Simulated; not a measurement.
**Sb: the effect of functional**

Sb:

```xyz
1
Lattice="3.1600 0.0000 0.0000 0.0000 3.1600 0.0000 0.0000 0.0000 3.1600" Properties=species:S:1:pos:R:3 pbc="T T T"
Sb    0.0000    0.0000    0.0000
```

This isn't the form of Sb at room conditions, which is rhombohedral.

Alike in all runs:

```yaml
Program: an electronic-structure code
Task: band structure
Potentials_or_basis: all-electron LAPW, scalar-relativistic
Basis_error_allowed: 0.001 eV/atom
k_mesh: 8 × 8 × 8
Occupations: fermi-dirac, width 0.05 eV
Spin: no spin polarisation
```

| functional | cutoff | pressure (GPa) |
| --- | --- | --- |
| PBEsol | 184 eV (chosen from the basis error) | -4.7 |
| LDA | 185 eV (chosen from the basis error) | ? |
| r2SCAN | 184 eV (chosen from the basis error) | -3.3 |

Q: What does the run with functional LDA give?

A: Pressure -5.7 GPa.

Time and hardware: 3 timed runs behind this took 3.7 to 6.5 s of wall time each, on one thread of Intel Xeon Platinum 8375C (Ice Lake) or Intel Xeon Platinum 8488C (Sapphire Rapids). The hosts were shared, so the times are rough. The program was a development build.
